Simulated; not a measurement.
**MoPt: the effect of functional**

MoPt:

```
Pt Mo
1.0
     2.80254    0.00000    0.00000
    -1.40127    2.42707    0.00000
     0.00000    0.00000    4.49670
Pt Mo
1 1
Direct
  0.33333 0.66667 0.50000
  0.66667 0.33333 0.00000
```

The cell comes from a database or a generator and needn't be the stable form of this composition.

The cell isn't the ideal one: volume scaled by 0.98.

Alike in all runs:

* Program: an electronic-structure code
* Task: single point
* Potentials or basis: built-in PAW
* k mesh: 11 × 11 × 6
* Occupations: fermi-dirac, width 0.05 eV
* Spin: no spin polarisation

```tsv
functional	cutoff	pressure (GPa)
LDA	420 eV (not typed: the program's choice for these potentials)	-10.8
PBEsol	420 eV (not typed: the program's choice for these potentials)	?
r2SCAN	500 eV (not typed: the program's choice for these potentials)	-1.2
```

Problem. What does the run with functional PBEsol give?

Solution. Pressure -5.8 GPa.

Caveats: the PAW data sets come from PBE, with cores solved anew for the run's functional, which leaves a small shift of forces and pressure.

Wall time of the runs with 2 atoms in the input: PBEsol single point, 2.5 s; LDA single point, 3 s; r2SCAN single point, 4.1 s. They ran on 2 threads of Intel Xeon at 2.7 GHz. This isn't a like-for-like benchmark. The hosts were shared, and the program was a development build.
